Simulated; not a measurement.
## FeCl2: computed DOS

```cif
data_structure
_symmetry_space_group_name_H-M 'P-3m1'
_symmetry_Int_Tables_number 164
_cell_length_a 3.5850
_cell_length_b 3.5850
_cell_length_c 5.7350
_cell_angle_alpha 90.000
_cell_angle_beta 90.000
_cell_angle_gamma 120.000
_cell_volume 63.83
loop_
_atom_site_label
_atom_site_type_symbol
_atom_site_symmetry_multiplicity
_atom_site_Wyckoff_symbol
_atom_site_fract_x
_atom_site_fract_y
_atom_site_fract_z
_atom_site_occupancy
Fe1 Fe 1 a 0.00000 0.00000 0.00000 1
Cl1 Cl 2 d 0.33333 0.66667 0.23900 1
```

The runs use the primitive cell with vectors (3.585, 0.000, 0.000), (-1.792, 3.105, 0.000), (0.000, 0.000, 5.735) Å, to which the k mesh refers.

It takes space group P-3m1 (No. 164, trigonal). Conventional cell: a = 3.585 Å, b = 3.585 Å, c = 5.735 Å, α = 90.00°, β = 90.00°, γ = 120.00°. Around Fe (site symmetry -3m) lie 6 Cl at 2.48 Å. Around Cl (site symmetry 3m) lie 3 Fe at 2.48 Å.

The cell is COD entry 9015767, as deposited and not checked against the literature; nothing was relaxed.

Semilocal functionals without U often leave such compounds metallic or with too small a gap, and the real magnetic order may differ.

The magnetic state is the one reached from the start moments; no search over orders was made, so it needn't be the ground state.

These are results of DFT, PBE, all-electron LAPW, scalar-relativistic, not measurements.

Settings: a Γ-centred 11×11×6 k mesh, Fermi–Dirac smearing of 0.03 eV, basis error target 1 meV/atom, spin-polarised from start moments Fe1 3 μB, ending with a cell moment of 4.00 μB.

(1) Which of the resolved shells contributes most within 0.3 eV of the Fermi level?

(2) Where is the centre of the filled Fe 3d states between -14 eV and the top of the filled states?

(3) Tabulate the density of states.

## Answers

(1) Fe 3d, with 94 % of all states there; Cl 3p follows with 4 %.

(2) -2.72 eV from the Fermi level.

(3) States per eV and cell, averaged over 0.6 eV, from -6.4 to 6.6 eV, with energies (bin centres) from the Fermi level; empty bins are left out. The partial columns, the largest 3 alone, are projections on Löwdin-orthogonalised atomic shells (those that the program's projection atoms carry: the occupied ones and, for some elements, an empty d or f shell; other empty shells have no column), summed over atoms of an element and both spins. Weights on diffuse s and p shells depend on that basis and aren't pure angular character.
| E (eV) | spin-up | spin-down | Cl 3p | Fe 3d | Fe 4s |
| --- | --- | --- | --- | --- | --- |
| -6.2 | 1.04 | 0.15 | 0.86 | 0.12 | 0.18 |
| -5.6 | 2.11 | 1.54 | 2.82 | 0.44 | 0.27 |
| -5.0 | 2.61 | 1.40 | 2.69 | 1.19 | 0.05 |
| -4.4 | 1.75 | 1.20 | 2.19 | 0.67 | 0.03 |
| -3.8 | 1.76 | 3.35 | 4.21 | 0.81 | 0.02 |
| -3.2 | 2.36 | 1.88 | 2.40 | 1.78 | 0.02 |
| -2.6 | 3.38 | 0.48 | 1.34 | 2.48 | 0.02 |
| -2.0 | 0.11 | 0.00 | 0.05 | 0.06 | 0.00 |
| -1.4 | 3.21 | 0.00 | 1.67 | 1.50 | 0.00 |
| -0.8 | 0.01 | 0.00 | 0.00 | 0.00 | 0.00 |
| -0.2 | 0.00 | 2.10 | 0.09 | 1.95 | 0.01 |
| 0.4 | 0.00 | 2.90 | 0.11 | 2.76 | 0.01 |
| 1.0 | 0.00 | 0.28 | 0.04 | 0.23 | 0.00 |
| 1.6 | 0.00 | 3.06 | 0.53 | 2.45 | 0.00 |
| 3.4 | 0.03 | 0.00 | 0.01 | 0.00 | 0.02 |
| 4.0 | 0.26 | 0.04 | 0.05 | 0.00 | 0.18 |
| 4.6 | 1.29 | 0.14 | 0.28 | 0.00 | 0.81 |
| 5.2 | 0.28 | 0.99 | 0.18 | 0.01 | 0.56 |
| 5.8 | 0.84 | 1.04 | 0.13 | 0.01 | 0.39 |
| 6.4 | 0.53 | 0.82 | 0.03 | 0.00 | 0.06 |

The run behind this (3 atoms in its input) needed 53 s of wall time on one thread (processor not recorded). The program was a development build.
